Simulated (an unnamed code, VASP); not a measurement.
CuAu: VASP beside the unnamed code

Contents of INCAR:

```
PREC = Accurate
ENCUT = 520
EDIFF = 1E-6
ISMEAR = 0
SIGMA = 0.1
LREAL = F
LASPH = T
NELM = 80
ALGO = Fast
ISIF = 2
LWAVE = F
LCHARG = F
GGA = PS
NBANDS = 18
```

File KPOINTS:

```
regular mesh
0
Gamma
  16 16 12
```

The input POSCAR:

```
CuAu
1.0
    2.9052240000      0.0000000000      0.0000000000
    0.0000000000      2.9052240000      0.0000000000
    0.0000000000      0.0000000000      3.6978186000
Cu Au
1 1
Direct
    0.5000000000      0.5000000000      0.5681198910
    0.0000000000      0.0000000000     -0.0681198910
```

Input for the unnamed code:

```yaml
crystal:
  lattice:
    - [2.905224, 0.0, 0.0]
    - [0.0, 2.905224, 0.0]
    - [0.0, 0.0, 3.6978186]
  atoms:
    - { symbol: Cu, position: [0.5, 0.5, 0.568119891] }
    - { symbol: Au, position: [0.0, 0.0, -0.068119891] }
basis:
  ecutwfc: 420
kpoints:
  mp_grid: { grid: [16, 16, 12] }
hamiltonian:
  xc: pbesol
scf:
  occupations: { method: gaussian, width: 0.1 }
output:
  forces: true
  stress: true
  eigenvalues: true
  populations: true
```

Alike in both runs: task single point; functional PBEsol; k mesh 16 × 16 × 12; occupations gaussian, width 0.1 eV; no spin polarisation.

|  | VASP | unnamed code |
| --- | --- | --- |
| version | VASP 6.6.1 | unnamed code |
| potentials or method | VASP PAW PBE potentials, release 64 (Cu, Au) | scalar-relativistic, plane waves, PAW |
| plane-wave cutoff (eV) | 520 | 420 |
| valence electrons in the cell | 22 | 38 |

```csv
,VASP,unnamed code,unnamed code less VASP
gap on the k mesh at the Fermi level (eV),none,none,-
pressure (GPa),4.2,4.2,-0.02
largest component of the traceless stress (GPa),4.12,4.19,+0.071
rms of the force components (eV/Å),1.444,1.440,-0.0043
```

Atom by atom the forces differ by 0.004 eV/Å (rms over components). A gap of «none» marks a metal or a gap that the smearing closes. The two sets of potentials don't hold the same shells in valence.

Caveats: the PAW data sets were made with another functional, which shifts forces and pressure a little (VASP). The runs have no spin-orbit coupling, so splittings on Au are missing.

Time and hardware:

|  | VASP | unnamed code |
| --- | --- | --- |
| wall time | not given | 49 s |
| run on | 1 core | 1 thread |
| processor | AMD EPYC 9R45 (Zen 5) | not recorded |
| launch command | `mpirun -np 1 vasp_std > vasp.out` | `dft run input.yaml --threads 1 --pin off --max-ram 1331MiB --backend cpu --events-out ev --progress --plain --runs-dir out` |

Each run was timed once on a shared host, so it is rough. A time includes anything else that the run computed. The unnamed code was a development build.
